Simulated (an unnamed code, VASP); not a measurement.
Two plane-wave programs on Cu2O (Cuprite)

run.py

```python
from ase import Atoms
from ase.calculators.vasp import Vasp

atoms = Atoms(
    ['Cu', 'Cu', 'Cu', 'Cu', 'O', 'O'],
    cell=[[4.26, 0.0, 0.0], [0.0, 4.26, 0.0], [0.0, 0.0, 4.26]],
    scaled_positions=[[0.75, 0.25, 0.75], [0.75, 0.75, 0.25], [0.25, 0.75, 0.75], [0.25, 0.25, 0.25], [0.5, 0.5, 0.5], [0.0, 0.0, 0.0]],
    pbc=True,
)
calc = Vasp(
    directory='calc',
    xc='pbe',
    pp='PBE',
    setups='recommended',
    prec='Accurate',
    encut=600,
    ediff=1e-06,
    ismear=-5,
    sigma=0.05,
    lreal=False,
    lasph=True,
    nelm=80,
    algo='Fast',
    isif=3,
    lwave=False,
    lcharg=False,
    ivdw=13,
    ibrion=2,
    nsw=60,
    ediffg=-0.005,
    kpts=[6, 6, 6],
    gamma=True,
)
atoms.calc = calc

print('energy (eV):', atoms.get_potential_energy())
print('free energy (eV):', atoms.get_potential_energy(force_consistent=True))
print('forces (eV/A):')
print(atoms.get_forces())
print('stress (eV/A^3, Voigt):', atoms.get_stress())
print('Fermi level (eV):', calc.get_fermi_level())
print('cell (A, degrees):', atoms.cell.cellpar())
print('volume (A^3):', atoms.get_volume())
print('scaled positions:')
print(atoms.get_scaled_positions())
```

File input.yaml:

```yaml
crystal:
  lattice:
    - [4.26, 0.0, 0.0]
    - [0.0, 4.26, 0.0]
    - [0.0, 0.0, 4.26]
  atoms:
    - { symbol: Cu, position: [0.75, 0.25, 0.75] }
    - { symbol: Cu, position: [0.75, 0.75, 0.25] }
    - { symbol: Cu, position: [0.25, 0.75, 0.75] }
    - { symbol: Cu, position: [0.25, 0.25, 0.25] }
    - { symbol: O, position: [0.5, 0.5, 0.5] }
    - { symbol: O, position: [0.0, 0.0, 0.0] }
hamiltonian:
  xc: pbe
  pseudopotentials: { kind: paw }
  dispersion: d4
kpoints:
  mp_grid: { grid: [6, 6, 6] }
scf:
  occupations: { method: tetrahedron }
output:
  forces: true
  stress: true
relax:
  f_tol: 0.01
  max_steps: 40
  cell: { stress_tol: 0.05 }
```

Alike in both runs: task relaxation of cell and atoms; functional PBE; dispersion D4; k mesh 6 × 6 × 6; occupations tetrahedron; no spin polarisation.

|  | VASP | unnamed code |
| --- | --- | --- |
| version | VASP 6.6.1 | unnamed code |
| potentials or method | VASP PAW PBE potentials, release 64 (Cu, O) | unnamed-code PAW |
| plane-wave cutoff (eV) | 600 | 420 |
| valence electrons in the cell | 56 | 88 |

The unnamed code gave:

- gap on the k mesh at the Fermi level, each at its own relaxed structure (eV): 0.54
- relaxed volume (Å³/atom): 12.82
- relaxed cell length with the largest relative difference (Å): 4.253

Question: What did VASP give for the same quantities?

Answer: gap on the k mesh at the Fermi level, each at its own relaxed structure (eV): 0.54; relaxed volume (Å³/atom): 12.90; relaxed cell length with the largest relative difference (Å): 4.262.

The two sets of potentials don't hold the same shells in valence.

Caveats: the plane-wave basis is chosen anew once the cell has moved, so the energies of steps on either side of that aren't comparable (unnamed code); the pressure holds a Pulay correction of +0.4 GPa for the finite cutoff (unnamed code); with tetrahedron occupations forces and stress needn't match the slope of the energy (unnamed code). A k mesh can miss the band edges. PBE gaps usually lie below the measured ones, often by a third to a half.

How long it took:

- unnamed code: 51 s of wall time on 2 threads of an Intel Xeon at 2.5 GHz (Skylake/Cascade Lake), started by `dft run input.yaml --threads 2 --pin off --max-ram 5632MiB --backend cpu --events-out ev --progress --plain --runs-dir out`.

Each run was timed once on a host shared with other jobs, which can slow it. The unnamed code's time covers its whole relaxation, of 4 steps. The unnamed code was a development build.
